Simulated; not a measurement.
Runs of the program on NbAs. Symmetry: I4_1md, No. 109, tetragonal system. The conventional cell has a = 3.452 Å, b = 3.452 Å, c = 11.680 Å, α = 90.00°, β = 90.00°, γ = 90.00°. Nb (site symmetry 2mm) is surrounded by 6 As at 2.60 to 2.63 Å. As (site symmetry 2mm) has 6 Nb at 2.60 to 2.63 Å as nearest neighbours.

| level | cutoff (eV) | pressure (GPa) | largest force (eV/Å) |
| --- | --- | --- | --- |
| r2SCAN | 247 | 1.9 | 0.28 |
| LDA | 246 | -5.5 | (b) |
| PBE | 247 | 3.3 | 0.30 |
| PBEsol | 247 | -2.3 | (a) |

Alike in all rows: task band structure; potentials or basis all-electron LAPW, scalar-relativistic; no spin polarisation; cell as given; k mesh 11 × 11 × 11; smearing fermi-dirac 0.05 eV; basis error allowed 0.002 eV/atom.

Task: Fill in the values left out.

Result: (a) 0.29; (b) 0.27.

Timing: 4 timed runs behind this (inputs of 4 atoms) needed 2.8 to 3.1 min of wall time each, on 2 threads of Arm Neoverse V1. The hosts were shared with other jobs. The program was a development build.
